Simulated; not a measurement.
PdPt: the effect of functional

The system is PdPt.

```
Pt Pd
1.0
     1.35516    0.78240    4.46727
    -1.35516    0.78240    4.46727
     0.00000   -1.56480    4.46727
Pt Pd
1 1
Direct
  0.50000 0.50000 0.50000
  0.00000 0.00000 0.00000
```

The cell comes from a database or a generator and needn't be the stable form of this composition.

The cell isn't the ideal one: volume scaled by 0.94.

Alike in all runs:

- Program: an electronic-structure code
- Task: single point
- Potentials or basis: all-electron LAPW, scalar-relativistic
- Cutoff: 285 eV (chosen from the basis error)
- Basis error allowed: 0.001 eV/atom
- k mesh: 11 × 11 × 11
- Occupations: fermi-dirac, width 0.05 eV
- Spin: no spin polarisation

```csv
functional,pressure (GPa)
LDA,4.0
PBEsol,10.1
r2SCAN,?
```

**Question.** What does the run with functional r2SCAN give?

**Answer.** Pressure 15.6 GPa.

Wall times with 2 atoms in the input: PBEsol single point, 94 s; r2SCAN single point, 1.7 min; LDA single point, 1.8 min. They ran on one thread of Intel Xeon at 2.7 GHz. This isn't a like-for-like benchmark. The hosts were shared, and the program was a development build.
